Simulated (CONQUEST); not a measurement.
# CdF2 under changes of volume

One of the cells (13.295 Å³/atom); the others are scaled copies at fixed shape and fractional positions:

```xyz
6
Lattice="3.8351 0.0000 0.0000 0.0000 3.8351 0.0000 0.0000 0.0000 5.4237" Properties=species:S:1:pos:R:3 pbc="T T T"
Cd    0.0000    0.0000    0.0000
Cd    1.9176    1.9176    2.7118
F     0.0000    1.9176    1.3559
F     1.9176    0.0000    4.0678
F     0.0000    1.9176    4.0678
F     1.9176    0.0000    1.3559
```

```yaml
Program: CONQUEST 1.3
Functional: PBEsol
Potentials_or_basis: PseudoDojo NC PBEsol, DZP, grid of 40 × 40 × 60 points
k_mesh: 7 × 7 × 5
Occupations: fermi-dirac, width 0.05 eV
Spin: no spin polarisation
```

| volume (Å³/atom) | energy over the lowest point (meV/atom) | pressure (GPa) | gap on the mesh (eV) |
| --- | --- | --- | --- |
| 12.253 | ? | ? | ? |
| 12.513 | 11.28 | 6.4 | 3.08 |
| 13.035 | 0.00 | 0.9 | 2.94 |
| 13.295 | 0.83 | -1.5 | 2.87 |
| 13.556 | 4.69 | -3.3 | 2.80 |
| 13.817 | 11.34 | -5.0 | 2.73 |

Problem. What does the run at 12.253 Å³/atom give?

Solution. Energy over the lowest point 24.15 meV/atom; pressure 9.3 GPa; gap on the mesh 3.15 eV.

Worked out: A Birch-Murnaghan fit of order 3 (a polynomial in V^(-2/3)) to the other rows has its minimum at 13.11 Å³/atom with B0 = V·E''(V) = 115 GPa (rough, since the energies scatter). It gives 25.04 meV/atom at 12.253 Å³/atom, against the run's 24.15, and -dE/dV = 10.5 GPa, against 9.3. A straight line through the other rows of the gap, of slope -3.53 eV per unit of ln V, extrapolates to 3.16 eV, against the run's 3.15.

Energies are extrapolated to zero smearing.

Caveats: an odd mesh through Γ misses points on the zone boundary, where band edges often lie; the basis of atomic orbitals isn't converged, which shifts pressures, moduli and gaps; the run breaks the cell's symmetry a little. Spin-orbit coupling on Cd is left out.

Timing: 6 timed runs behind this (PBEsol equation of state) took 2.8 to 3.6 min of wall time each (median 3.2 min), on one thread of AMD EPYC 7571. Launch command: `OMP_NUM_THREADS=1 Conquest`. The hosts were shared with other jobs, which can slow a run.
